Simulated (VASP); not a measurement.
Runs of VASP 6.6.1 on LaCuSb2. It takes space group P4/nmm (No. 129, tetragonal). Conventional cell: a = 4.339 Å, b = 4.339 Å, c = 10.210 Å, α = 90.00°, β = 90.00°, γ = 90.00°. Around La (site symmetry 4mm) lie 8 Sb at 3.23 to 3.37 Å and 4 Cu at 3.33 Å. Around Cu (site symmetry -4m2) lie 4 Sb at 2.64 Å. Sb (site symmetry -4m2) has 4 Sb at 3.07 Å and 4 La at 3.37 Å as nearest neighbours. Sb (site symmetry 4mm) has 4 Cu at 2.64 Å as nearest neighbours. The cell is a database's computed one.

| task | level | potentials or basis | spin | cell | cutoff (eV) | k mesh for the DOS | occupations for the DOS | pressure (GPa) | largest force (eV/Å) |
| --- | --- | --- | --- | --- | --- | --- | --- | --- | --- |
| band structure | PBE | VASP PAW PBE potentials, release 64 (La, Cu, Sb) | SOC, no magnetisation | P4/nmm, 24.03 Å³/atom | 520 | - | - | 3.6 | (a) |
| band structure | PBE | VASP PAW PBE potentials, release 64 (La, Cu, Sb) | off | P4/nmm, 24.03 Å³/atom | 520 | - | - | 3.6 | 0.19 |
| relaxation of cell and atoms | PBEsol | VASP PAW PBE potentials, release 64 (La, Cu, Sb) | off | relaxed | 600 | - | - | 0.0 | 0.01 |
| band structure | LDA | VASP PAW LDA potentials, release 64 (La, Cu, Sb) | off | P4/nmm, 24.03 Å³/atom | 520 | - | - | -2.1 | 0.18 |

Alike in all rows: k mesh 8 × 8 × 4; smearing methfessel-paxton 0.1 eV.

Q: Estimate the missing entries.

A: (a) 0.20.

Caveats: the PAW data sets were made with another functional, which shifts forces and pressure a little (some runs).

Wall times with 8 atoms in the input: PBE band structure, 8.3 min; LDA band structure, 9.4 min; PBEsol cell relaxation, 17 min; PBE band structure with spin-orbit coupling, 65 min. They ran on 4 MPI ranks of Intel Xeon 6975P-C (Granite Rapids). Launch command of the longest: `mpirun -np 4 vasp_ncl > vasp.out`. This isn't a like-for-like benchmark. The hosts were shared with other jobs.
